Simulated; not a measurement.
Crystal: HfBe2.

```
CELL_PARAMETERS angstrom
3.77950 0.00000 0.00000
-1.88975 3.27314 0.00000
0.00000 0.00000 3.16996
ATOMIC_POSITIONS crystal
Hf 0.00000 0.00000 0.00000
Be 0.66667 0.33333 0.50000
Be 0.33333 0.66667 0.50000
```

The cell comes from a database or a generator and needn't be the stable form of this composition.

Program: an electronic-structure code. Alike in all runs: potentials or basis all-electron LAPW, scalar-relativistic; no spin polarisation; cell as given; k mesh 8 × 8 × 8; smearing fermi-dirac 0.05 eV.

Problem. Order these runs on this cell by their pressure, lowest first.
A. level r2SCAN; cutoff (eV) 192; basis error allowed 0.002 eV/atom
B. level PBEsol; cutoff (eV) 208; basis error allowed 0.001 eV/atom
C. level LDA; cutoff (eV) 192; basis error allowed 0.002 eV/atom

Solution. C (-6.1 GPa), B (-2.4 GPa), A (-0.1 GPa).

Not every run made on this cell is shown here.

Timing: 3 timed runs behind this (inputs of 3 atoms) took 6.6 to 12 s of wall time each, on 2 threads of AMD EPYC 7R43 (Zen 3) or Arm Neoverse V1. The hosts were shared with other jobs. The program was a development build.
